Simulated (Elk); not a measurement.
# ZnSe (Stilleite) (F-43m) in Elk: band structure with TB-mBJ

Aim: the band structure of ZnSe (Stilleite) with TB-mBJ.

All numbers are computed with Elk 11.2.3 (patched build); they aren't measurements. Logs are shortened: lines on timing, memory, paths and dates and some standing lists are left out, and cuts for length are marked.

**What was measured.**

From “Alloy Disordering Effects on the Thermal Conductivity and Energy Gap Temperature Dependence of Cd1−xZnxSe Ternary Crystals Grown by the Bridgman Method”, 2023, pmc:10253836, for a bulk crystal of ZnSe at 300 K: band gap 2.695 ± 0.003 eV (an exciton energy, a little under the gap).

The results are compared with them further down.

## (1) The structure

The structure is cubic, space group F-43m (No. 216). The conventional cell has a = 5.668 Å, b = 5.668 Å, c = 5.668 Å, α = 90.00°, β = 90.00°, γ = 90.00°. Se (site symmetry -43m) is surrounded by 4 Zn at 2.45 Å. Zn (site symmetry -43m) has 4 Se at 2.45 Å as nearest neighbours.

## (2) Band structure, TB-mBJ

Contents of elk.in:

```
tasks
  0
  21

xctype
  100 208 12

rgkmax
  8.0

gmaxvr
  14.0

lmaxapw
  9

lmaxo
  8

nrmtscf
  1.5

nempty
  8

epsengy
  1e-05

maxscl
  120

stype
  3

swidth
  0.001837466

mixtype
  1

beta0
  0.15

metagga
  .true.

plot1d
  10 80
  0.0 0.0 0.0
  0.5 0.0 0.5
  0.5 0.25 0.75
  0.375 0.375 0.75
  0.0 0.0 0.0
  0.5 0.5 0.5
  0.625 0.25 0.625
  0.5 0.25 0.75
  0.5 0.5 0.5
  0.375 0.375 0.75

sppath
  './'

avec
  0.00000000000 5.35510589196 5.35510589196
  5.35510589196 0.00000000000 5.35510589196
  5.35510589196 5.35510589196 0.00000000000

atoms
  2
  'Se.in'
  1
  0.7500000000 0.7500000000 0.7500000000   0.000 0.000 0.000
  'Zn.in'
  1
  0.0000000000 0.0000000000 0.0000000000   0.000 0.000 0.000

ngridk
  8 8 8
```

Contents of Se.in:

```
 'Se'                                       : spsymb
 'selenium'                                 : spname
  -34.0000                                  : spzn
   143935.2749                              : spmass
  0.342997E-06    2.1700    37.1314    500    : rminsp, rmt, rmaxsp, nrmt
  12                                        : nstsp
   1   0   1   2.00000  T                   : nsp, lsp, ksp, occsp, spcore
   2   0   1   2.00000  T
   2   1   1   2.00000  T
   2   1   2   4.00000  T
   3   0   1   2.00000  T
   3   1   1   2.00000  T
   3   1   2   4.00000  T
   3   2   2   4.00000  F
   3   2   3   6.00000  F
   4   0   1   2.00000  F
   4   1   1   2.00000  F
   4   1   2   2.00000  F
   1                                        : apword
    0.1500   0  F                           : apwe0, apwdm, apwve
   0                                        : nlx
   5                                        : nlorb
   0   2                                    : lorbl, lorbord
    0.1500   0  F                           : lorbe0, lorbdm, lorbve
    0.1500   1  F
   1   2                                    : lorbl, lorbord
    0.1500   0  F                           : lorbe0, lorbdm, lorbve
    0.1500   1  F
   2   2                                    : lorbl, lorbord
    0.1500   0  F                           : lorbe0, lorbdm, lorbve
    0.1500   1  F
   2   2                                    : lorbl, lorbord
    0.1500   0  F                           : lorbe0, lorbdm, lorbve
   -1.9444   0  T
   0   2                                    : lorbl, lorbord
    0.1500   0  F                           : lorbe0, lorbdm, lorbve
   -0.6402   0  T
```

Contents of Zn.in:

```
 'Zn'                                       : spsymb
 'zinc'                                     : spname
  -30.0000                                  : spzn
   119233.3130                              : spmass
  0.365148E-06    2.1700    37.9880    500    : rminsp, rmt, rmaxsp, nrmt
  10                                        : nstsp
   1   0   1   2.00000  T                   : nsp, lsp, ksp, occsp, spcore
   2   0   1   2.00000  T
   2   1   1   2.00000  T
   2   1   2   4.00000  T
   3   0   1   2.00000  T
   3   1   1   2.00000  F
   3   1   2   4.00000  F
   3   2   2   4.00000  F
   3   2   3   6.00000  F
   4   0   1   2.00000  F
   1                                        : apword
    0.1500   0  F                           : apwe0, apwdm, apwve
   0                                        : nlx
   5                                        : nlorb
   0   2                                    : lorbl, lorbord
    0.1500   0  F                           : lorbe0, lorbdm, lorbve
    0.1500   1  F
   1   2                                    : lorbl, lorbord
    0.1500   0  F                           : lorbe0, lorbdm, lorbve
    0.1500   1  F
   2   2                                    : lorbl, lorbord
    0.1500   0  F                           : lorbe0, lorbdm, lorbve
    0.1500   1  F
   1   2                                    : lorbl, lorbord
    0.1500   0  F                           : lorbe0, lorbdm, lorbve
   -3.0221   0  T
   2   2                                    : lorbl, lorbord
    0.1500   0  F                           : lorbe0, lorbdm, lorbve
   -0.3778   0  T
```

Potentials or basis: APW+lo.

Launch:

```console
> OMP_NUM_THREADS=4 elk
```

INFO.OUT:

```text
┌─────────────────────────┐
│ Elk code version 11.2.3 │
└─────────────────────────┘

All units are atomic (Hartree, Bohr, etc.)

┌─────────────────────────────────────────────────┐
│ Ground-state run starting from atomic densities │
└─────────────────────────────────────────────────┘

Lattice vectors :
   0.000000000       5.355105892       5.355105892
   5.355105892       0.000000000       5.355105892
   5.355105892       5.355105892       0.000000000

Reciprocal lattice vectors :
 -0.5866536941      0.5866536941      0.5866536941
  0.5866536941     -0.5866536941      0.5866536941
  0.5866536941      0.5866536941     -0.5866536941

Unit cell volume      :    307.1384475
Brillouin zone volume :   0.8076169411

Muffin-tin inner radius fraction :   0.1000000000E-01

Nuclei treated as point charges

Species : 1 (Se)
 parameters loaded from : Se.in
 name : selenium
 nuclear charge    :   -34.00000000
 electronic charge :    34.00000000
 atomic mass :    143935.2749
 muffin-tin radius :    2.170000000
 number of radial points in muffin-tin :   1497
 inner part over the whole radius :   0.9969352966E-02
 number on inner part of muffin-tin    :    982
 approximate nuclear radius :   0.7785908700E-04
 number of mesh points to nuclear radius :    353
 atomic positions (lattice), magnetic fields (Cartesian) :
  1 :   0.00000000  0.00000000  0.00000000    0.00000000  0.00000000  0.00000000

Species : 2 (Zn)
 parameters loaded from : Zn.in
 name : zinc
 nuclear charge    :   -30.00000000
 electronic charge :    30.00000000
 atomic mass :    119233.3130
 muffin-tin radius :    2.170000000
 number of radial points in muffin-tin :   1497
 inner part over the whole radius :   0.9969352966E-02
 number on inner part of muffin-tin    :    982
 approximate nuclear radius :   0.7484757725E-04
 number of mesh points to nuclear radius :    349
 atomic positions (lattice), magnetic fields (Cartesian) :
  1 :   0.25000000  0.25000000  0.25000000    0.00000000  0.00000000  0.00000000

Total number of atoms per unit cell :    2
Total muffin-tin volume :    85.60473881
 ratio of muffin-tin to unit cell volume :   0.2787171047

Spin treatment :
 spin-unpolarised

Number of Bravais lattice symmetries :   48
Number of crystal symmetries         :   24
Crystal has no inversion symmetry
Complex Hermitian eigensolver will be used

k-point grid :      8     8     8
k-point offset :    0.000000000       0.000000000       0.000000000
k-point set is reduced with full crystal symmetry group
Total number of k-points :       43

Muffin-tin radius times maximum |G+k| :    8.000000000
 using average radius
Maximum |G+k| for APW functions       :    3.686635945
Maximum (1/2)|G+k|²                   :    6.795642294
Maximum |G| for potential and density :    16.00000000
Constant for pseudocharge density :    9
 order of it for each species :   16  16
 order of it for pair densities of each species (exact exchange by exxq0 0: 18) :   13  13
Radial integration step length :    1

G-vector grid sizes :     40    40    40
Number of G-vectors :    21187

Maximum angular momentum used for
 APW functions            :    9
 outer part of muffin-tin :    8
 inner part of muffin-tin :    2

Total nuclear charge    :   -64.00000000
Total core charge       :    30.00000000
Total valence charge    :    34.00000000
Total excess charge     :    0.000000000
Total electronic charge :    64.00000000

Effective Wigner radius, rₛ :    1.046377840

Number of empty states         :     16
Total number of valence states :     34
Total number of core states    :     30

Third-order local-orbitals added for an l without core states : T
Total number of local-orbitals :     42

Using Libxc version 7.0.0
Exchange-correlation functional :    100   208    12
 mgga_x_tb09; lda_c_pw
 gradient requirement :    6
 meta-GGA
 potential-only functional

Smearing type :    3
 Fermi-Dirac
Smearing width :   0.1837466000E-02
Effective electronic temperature (K) :    580.2258717

Mixing type :    1
 Adaptive linear mixing

Kohn-Sham potential initialised from atomic data

┌──────────────────────────────┐
│ Self-consistent loop started │
└──────────────────────────────┘

┌─────────────────┐
│ Loop number : 1 │
└─────────────────┘

Energies :
 Fermi                       :    -0.56861864394887
 sum of occupied eigenvalues :     -2642.7395149714
 electron kinetic            :      4436.8261695643
 core electron kinetic       :      3924.8608614591
 Coulomb                     :     -8596.3483868552
 Coulomb potential           :     -6589.8094805564
 nuclear-nuclear             :     -516.44290637243
 electron-nuclear            :     -9578.7642051936
 Madelung                    :     -5301.4436465770
 xc potential                :     -489.75620397934
 exchange                    :      0.0000000000000
 correlation                 :      0.0000000000000
 electron entropic           :    -0.42997777782646E-11
 total energy                :     -4159.5222172909

Density of states at Fermi energy :   0.5442983776E-07
 (states/Hartree/unit cell)

Estimated indirect band gap :   0.9637969528E-01
 from k-point 1 to k-point 1
Estimated direct band gap   :   0.9637969528E-01
 at k-point 1

Charges :
 core                        :    30.00000000
 valence                     :    34.00000000
 interstitial                :    1.585655558
 muffin-tins (core leakage)
  species : 1 (Se)
   atom 1                    :    33.82042248     (  0.5734757703E-04)
  species : 2 (Zn)
   atom 1                    :    28.59392196     (  0.1003464091E-03)
 total in muffin-tins        :    62.41434444
 total calculated charge     :    63.99992383
 total charge                :    64.00000000
 error                       :   0.7616870177E-04

Tran-Blaha '09 constant c :    1.480598093

┌─────────────────┐
│ Loop number : 2 │
└─────────────────┘

Energies :
 Fermi                       :    -0.19024394071318
 sum of occupied eigenvalues :     -2532.1969630362
 electron kinetic            :      4349.7921006861
 core electron kinetic       :      3906.2231226990
 Coulomb                     :     -8479.8622544359
 Coulomb potential           :     -6577.7318714135
 nuclear-nuclear             :     -516.44290637243
 electron-nuclear            :     -9358.4426780364
 Madelung                    :     -5190.9963187291
 xc potential                :     -304.25719230878
 exchange                    :      0.0000000000000
 correlation                 :      0.0000000000000
 electron entropic           :    -0.10635811563674E-10
 total energy                :     -4130.0701537498

Density of states at Fermi energy :   0.1548841332E-06
 (states/Hartree/unit cell)

Estimated indirect band gap :   0.6707219966E-01
 from k-point 1 to k-point 1
Estimated direct band gap   :   0.6707219966E-01
 at k-point 1

Charges :
 core                        :    30.00000000
 valence                     :    34.00000000
 interstitial                :    2.654452958
 muffin-tins (core leakage)
  species : 1 (Se)
   atom 1                    :    32.68718018     (  0.1435644140E-03)
  species : 2 (Zn)
   atom 1                    :    28.65836686     (  0.2147074793E-03)
 total in muffin-tins        :    61.34554704
 total calculated charge     :    63.99971143
 total charge                :    64.00000000
 error                       :   0.2885692723E-03

Tran-Blaha '09 constant c :    1.342507349

RMS change in Kohn-Sham potential (target) :    260.6798730     (   1000000.000    )
Absolute change in total energy (target)   :    29.45206354     (  0.1000000000E-05)

[... 19 loops left out; their totals and residuals stand in TOTENERGY.OUT and RMSDVS.OUT ...]

┌──────────────────┐
│ Loop number : 22 │
└──────────────────┘

Energies :
 Fermi                       :     0.18538656628867
 sum of occupied eigenvalues :     -2443.1413217986
 electron kinetic            :      4323.3186595607
 core electron kinetic       :      3904.6112923324
 Coulomb                     :     -8389.6156526587
 Coulomb potential           :     -6550.1899204037
 nuclear-nuclear             :     -516.44290637243
 electron-nuclear            :     -9206.1835160631
 Madelung                    :     -5114.5206924568
 xc potential                :     -216.27006095560
 exchange                    :      0.0000000000000
 correlation                 :      0.0000000000000
 electron entropic           :    -0.38501407851072E-11
 total energy                :     -4066.2969930980

Density of states at Fermi energy :   0.5442660082E-07
 (states/Hartree/unit cell)

Estimated indirect band gap :   0.1049182512
 from k-point 1 to k-point 1
Estimated direct band gap   :   0.1049182512
 at k-point 1

Charges :
 core                        :    30.00000000
 valence                     :    34.00000000
 interstitial                :    3.656730139
 muffin-tins (core leakage)
  species : 1 (Se)
   atom 1                    :    31.96377641     (  0.2424406310E-03)
  species : 2 (Zn)
   atom 1                    :    28.37949345     (  0.2718463161E-03)
 total in muffin-tins        :    60.34326986
 total calculated charge     :    63.99953085
 total charge                :    64.00000000
 error                       :   0.4691463355E-03

Tran-Blaha '09 constant c :    1.271834918

RMS change in Kohn-Sham potential (target) :   0.1776716182E-01 (   1000000.000    )
Absolute change in total energy (target)   :   0.7931917025E-06 (  0.1000000000E-05)

Convergence targets achieved

┌──────────────────┐
│ Loop number : 23 │
└──────────────────┘

Energies :
 Fermi                       :     0.18538655072651
 sum of occupied eigenvalues :     -2443.1413287854
 electron kinetic            :      4323.3186606438
 core electron kinetic       :      3904.6112949353
 Coulomb                     :     -8389.6156569718
 Coulomb potential           :     -6550.1899210395
 nuclear-nuclear             :     -516.44290637243
 electron-nuclear            :     -9206.1835239713
 Madelung                    :     -5114.5206964521
 xc potential                :     -216.27006838963
 exchange                    :      0.0000000000000
 correlation                 :      0.0000000000000
 electron entropic           :    -0.38501411257462E-11
 total energy                :     -4066.2969963280

Density of states at Fermi energy :   0.5442660286E-07
 (states/Hartree/unit cell)

Estimated indirect band gap :   0.1049182427
 from k-point 1 to k-point 1
Estimated direct band gap   :   0.1049182427
 at k-point 1

Charges :
 core                        :    30.00000000
 valence                     :    34.00000000
 interstitial                :    3.656730027
 muffin-tins (core leakage)
  species : 1 (Se)
   atom 1                    :    31.96377638     (  0.2424406162E-03)
  species : 2 (Zn)
   atom 1                    :    28.37949359     (  0.2718463047E-03)
 total in muffin-tins        :    60.34326997
 total calculated charge     :    63.99953085
 total charge                :    64.00000000
 error                       :   0.4691463166E-03

Tran-Blaha '09 constant c :    1.271834927

┌──────────────────────────────┐
│ Self-consistent loop stopped │
└──────────────────────────────┘

Warning : core states of species 1 leak from the muffin-tin :   0.2424406162E-03

Warning : core states of species 2 leak from the muffin-tin :   0.2718463047E-03

Wrote STATE.OUT
```

Run time: 3.7 min. Hardware: 4 threads of Intel Xeon at 2.50GHz (Skylake/Cascade Lake), shared host; peak memory 0.27 GiB.

Results:

- Band gap on the k mesh: 2.85 eV, direct
- Band gap along the path: 2.86 eV, direct

Levels at the corners of the path, in eV from the valence-band top:
| point | band 13 | band 14 | band 15 | band 16 | band 17 | band 18 | band 19 | band 20 | band 21 | band 22 |
| --- | --- | --- | --- | --- | --- | --- | --- | --- | --- | --- |
| Γ | -5.86 | -5.86 | 0.00 | 0.00 | 0.00 | 2.86 | 6.68 | 6.68 | 6.68 | 11.35 |
| X | -5.81 | -5.68 | -4.22 | -1.98 | -1.98 | 3.88 | 4.39 | 11.82 | 12.49 | 12.49 |
| W | -5.88 | -5.58 | -4.10 | -2.53 | -2.37 | 6.12 | 6.52 | 8.01 | 8.34 | 13.01 |
| K | -5.84 | -5.62 | -4.15 | -2.80 | -1.62 | 4.51 | 6.42 | 9.77 | 10.04 | 10.81 |
| Γ | -5.86 | -5.86 | 0.00 | 0.00 | 0.00 | 2.86 | 6.68 | 6.68 | 6.68 | 11.35 |
| L | -5.84 | -5.72 | -4.71 | -0.77 | -0.77 | 3.80 | 7.09 | 7.09 | 9.64 | 12.14 |
| U | -5.84 | -5.62 | -4.15 | -2.80 | -1.62 | 4.51 | 6.42 | 9.77 | 10.04 | 10.81 |
| W | -5.88 | -5.58 | -4.10 | -2.53 | -2.37 | 6.12 | 6.52 | 8.01 | 8.34 | 13.01 |
| L | -5.84 | -5.72 | -4.71 | -0.77 | -0.77 | 3.80 | 7.09 | 7.09 | 9.64 | 12.14 |
| K | -5.84 | -5.62 | -4.15 | -2.80 | -1.62 | 4.51 | 6.42 | 9.77 | 10.04 | 10.81 |

Caveat: this is a model potential without an energy functional, so only levels have meaning; some core charge leaks from the spheres.

## (3) Comparison with measurements

Step 2. Against the measured gap of ZnSe, 2.695 eV (an exciton energy, a little under the gap; 300 K; “Alloy Disordering Effects on the Thermal Conductivity and Energy Gap Temperature Dependence of Cd1−xZnxSe Ternary Crystals Grown by the Bridgman Method”, 2023, pmc:10253836), the calculated 2.86 eV is off by +0.16 eV. Spin-orbit coupling on Se is left out. The value is that of TB-mBJ, without temperature or zero-point motion.
